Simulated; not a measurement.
The system is TiSeS.

```
Se Ti S
1.0
     3.48827    0.00000    0.00000
    -1.74413    3.02093    0.00000
     0.00000    0.00000    6.18189
Se Ti S
1 1 1
Direct
  0.66667 0.33333 0.24321
  0.33333 0.66667 0.98598
  0.00000 0.00000 0.77081
```

The cell comes from a database or a generator and needn't be the stable form of this composition.

Base run:

- Program: an electronic-structure code
- Functional: LDA
- Potentials or basis: built-in PAW
- Cutoff: 420 eV (not typed: the program's choice for these potentials)
- k mesh: 9 × 9 × 5
- Occupations: fermi-dirac, width 0.05 eV
- Spin: no spin polarisation

Its results: band gap on the k mesh none (metal or under the smearing width); pressure -5.2 GPa; largest force 0.320 eV/Å.

**Question.** The run is repeated on the same cell with these changes: hubbard terms from none to Ti d U = 4 eV; hubbard projectors from none to ortho-atomic (the default). What comes out?

**Answer.** Band gap on the k mesh 0.18 eV, indirect (least direct gap 0.53 eV); pressure -1.6 GPa; largest force 0.165 eV/Å.

The U term pushes filled and empty states of the shell apart.

Caveats: the PAW data sets come from PBE, with cores solved anew for the run's functional, which leaves a small shift of forces and pressure.

Wall times with 3 atoms in the input: LDA band structure, 15 s; LDA+U band structure, 18 s. They ran on 2 threads of Arm Neoverse V1. Launch command: `dft run input.yaml --threads 2 --pin off --max-ram 5632MiB --backend cpu --events-out ev --progress --plain --runs-dir out`. The times give a sense of scale, and aren't a controlled comparison. The hosts were shared, and the program was a development build.
